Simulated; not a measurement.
Computed with DFT PBE, scalar-relativistic, plane waves, PAW. All cells share a 420 eV cutoff and Γ-centred k meshes spaced at most about 0.3 Å⁻¹ (about 0.25 or finer for metals, 2π included). No spin polarisation in the final relaxations.

Temperature and zero-point effects are left out. Lower structures may exist.

Question: Order these relaxed structures of NbN by energy, lowest first, with the energy over the lowest of them.
A.

```cif
data_structure
_symmetry_space_group_name_H-M 'Fm-3m'
_symmetry_Int_Tables_number 225
_cell_length_a 4.4214
_cell_length_b 4.4214
_cell_length_c 4.4214
_cell_angle_alpha 90.000
_cell_angle_beta 90.000
_cell_angle_gamma 90.000
_cell_volume 86.43
loop_
_atom_site_label
_atom_site_type_symbol
_atom_site_symmetry_multiplicity
_atom_site_Wyckoff_symbol
_atom_site_fract_x
_atom_site_fract_y
_atom_site_fract_z
_atom_site_occupancy
Nb1 Nb 4 b 0.50000 0.00000 0.00000 1
N1 N 4 a 0.00000 0.00000 0.00000 1
```

B.

```cif
data_structure
_symmetry_space_group_name_H-M 'P6_3/mmc'
_symmetry_Int_Tables_number 194
_cell_length_a 2.9833
_cell_length_b 2.9833
_cell_length_c 5.5684
_cell_angle_alpha 90.000
_cell_angle_beta 90.000
_cell_angle_gamma 120.000
_cell_volume 42.92
loop_
_atom_site_label
_atom_site_type_symbol
_atom_site_symmetry_multiplicity
_atom_site_Wyckoff_symbol
_atom_site_fract_x
_atom_site_fract_y
_atom_site_fract_z
_atom_site_occupancy
Nb1 Nb 2 c 0.33333 0.66667 0.25000 1
N1 N 2 a 0.00000 0.00000 0.00000 1
```

C.

```cif
data_structure
_symmetry_space_group_name_H-M 'P6/mmm'
_symmetry_Int_Tables_number 191
_cell_length_a 5.4422
_cell_length_b 5.4422
_cell_length_c 2.8582
_cell_angle_alpha 90.000
_cell_angle_beta 90.000
_cell_angle_gamma 120.000
_cell_volume 73.31
loop_
_atom_site_label
_atom_site_type_symbol
_atom_site_symmetry_multiplicity
_atom_site_Wyckoff_symbol
_atom_site_fract_x
_atom_site_fract_y
_atom_site_fract_z
_atom_site_occupancy
Nb1 Nb 2 c 0.33333 0.66667 0.00000 1
Nb2 Nb 1 a 0.00000 0.00000 0.00000 1
N1 N 3 g 0.50000 0.00000 0.50000 1
```

D.

```cif
data_structure
_symmetry_space_group_name_H-M 'Pm-3m'
_symmetry_Int_Tables_number 221
_cell_length_a 2.7394
_cell_length_b 2.7394
_cell_length_c 2.7394
_cell_angle_alpha 90.000
_cell_angle_beta 90.000
_cell_angle_gamma 90.000
_cell_volume 20.56
loop_
_atom_site_label
_atom_site_type_symbol
_atom_site_symmetry_multiplicity
_atom_site_Wyckoff_symbol
_atom_site_fract_x
_atom_site_fract_y
_atom_site_fract_z
_atom_site_occupancy
Nb1 Nb 1 b 0.50000 0.50000 0.50000 1
N1 N 1 a 0.00000 0.00000 0.00000 1
```

Answer: B (0 meV/atom), A (156 meV/atom), D (620 meV/atom), C (836 meV/atom). Forms: B anti-nickel arsenide type, P6_3/mmc; A rock salt type, Fm-3m; D caesium chloride type, Pm-3m; C P6/mmm. Counting N atoms around Nb (those within 1.25 times the shortest such distance or 1.15 times the sum of covalent radii; the shortest distance is added where it is long for a bond; a slash parts the counts of unlike sites): B has Nb 6; A has Nb 6; D has Nb 8; C has Nb 6/12 from 3.1 Å.

A magnetic state wasn't ruled out in cells without spin, among them P6/mmm. The P6_3/mmc cell at 10.7 Å³/atom was relaxed from a cell as deposited in COD. The Fm-3m cell at 10.8 Å³/atom was relaxed from a cell as deposited in COD. Cells relaxed within their symmetry can be saddle points. Some types were kept out of the candidates beforehand, so the set may lack a known form.

Timing: 4 of the runs behind this (PBE cell relaxation; inputs of 2 to 6 atoms) took 21 to 89 s of wall time each, on one thread of Arm Neoverse V1. Launch command: `dft run input.yaml --threads 1 --pin off --max-ram 2560MiB --backend cpu --events-out ev --progress --plain --runs-dir out`. The hosts were shared with other jobs. The program was a development build.
